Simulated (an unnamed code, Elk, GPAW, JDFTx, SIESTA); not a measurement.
**Equation of state of CdS under PBE**

```
CELL_PARAMETERS angstrom
0.00000 2.91650 2.91650
2.91650 0.00000 2.91650
2.91650 2.91650 0.00000
ATOMIC_POSITIONS crystal
Cd 0.00000 0.00000 0.00000
S 0.75000 0.75000 0.75000
```

The cell was scaled at fixed shape and fractions and run with SIESTA, files PseudoDojo sr-pbe-0.4.1-standard, DZP (energy shift 0.003 Ry; two zetas on semicore shells); PBE, k mesh 8 × 8 × 8 on the cell of 2 atoms, fermi-dirac occupations of 0.05 eV, no spin polarisation, no spin-orbit coupling. Energies are those that the program minimises, any entropy of the smearing included.

```tsv
V (Å³/atom)	energy over the lowest row (meV/atom)
23.3192	63.67
23.8154	?
24.3115	24.22
24.8077	12.12
25.3038	4.33
25.8000	0.35
26.2961	0.00
```

Q: Fit the third-order Birch-Murnaghan form, give V0, B0 and B′, and predict the energy left open.

A: With y = (V0/V)^(2/3), E = E0 + (9 V0 B0/16) [(y - 1)³ B′ + (y - 1)² (6 - 4y)]. Least squares through the rows shown give V0 = 26.1084 Å³/atom, E0 = -0.25 meV, B0 = 55.36 GPa (1 eV/Å³ = 160.218 GPa) and B′ = 4.74, with a largest miss of 0.04 meV. At V = 23.8154 the form with these constants gives 41.23 meV; the run gave 41.30 meV an atom. Other set-ups at this level, from all their volumes (Å³/atom, GPa): unnamed code, unnamed-code PAW (earlier soft set): V0 26.030, B0 53.4; Elk, all-electron APW+lo, large basis: V0 26.040, B0 53.63; GPAW, GPAW PAW data sets (gpaw-data 1.2.1): V0 25.928, B0 54.08; JDFTx, PseudoDojo-SR-PBE-0.5-standard with smoothed tails: V0 26.040, B0 53.53.

Wall time of the runs with 2 atoms in the input, where recorded: PBE equation of state in the unnamed code, 12 s on one thread. The hosts were shared, so the times are rough. The unnamed code was a development build.
